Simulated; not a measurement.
**BaGaSi: what symmetry allows forces and stress to be**

```
Ba Ga Si
1.0
     4.09227    0.00000    0.04598
    -2.04614    3.69118   -0.02299
     0.05623    0.00000    5.57448
Ba Ga Si
1 1 1
Direct
  0.96343 0.92685 0.00000
  0.37876 0.75753 0.50000
  0.65781 0.31562 0.50000
```

Theory: DFT PBEsol, scalar-relativistic, plane waves, PAW.

Settings: cutoff 420 eV, Γ-centred mesh 10×10×8 on the computed 3-atom cell, Gaussian smearing of 0.10 eV; no spin polarisation.

This distorted cell has space group C2, with 2 operations.

Task: Without a calculation: in which directions can each atom feel a force?

Result: A force must be left unchanged by every operation that keeps its atom in place, so it lies in the space that those operations leave fixed. Atoms that the group maps onto each other feel forces of one size.
| atom | site symmetry | operations at the site | equivalent to atom | allowed force (Cartesian) |
| --- | --- | --- | --- | --- |
| Ba1 | 2 | 2 | 1 | along (0.00, 1.00, 0.00) |
| Ga2 | 2 | 2 | 2 | along (0.00, 1.00, 0.00) |
| Si3 | 2 | 2 | 3 | along (0.00, 1.00, 0.00) |

That leaves 3 independent force components of 9, tied by 1 condition that the forces sum to zero, so 2 remain. A relaxation in this cell that keeps the symmetry moves the atoms in these directions alone.

Task: And the stress tensor?

Result: It must be invariant under the point group, which leaves 4 independent components: yz, xy vanish.

Task: Do the computed values obey this?

Result: Yes. Forces (eV/Å):
```
Ba1  0.000  0.478  0.000
Ga2  0.000 -5.614  0.000
Si3  0.000  5.136  0.000
```

Stress (GPa, compression positive, xx yy zz yz xz xy): -1.46 10.47 -5.56 0.00 -0.60 0.00. The program imposes the same operations on density, forces and stress, so this confirms the analysis and is no independent test of the calculation.

The PBEsol single point behind this (3 atoms in its input) needed 18 s (wall time) on one thread (processor not recorded). The command was `dft run input.yaml --threads 1 --pin off --max-ram 1331MiB --backend cpu --events-out ev --progress --plain --runs-dir out`. The program was a development build.
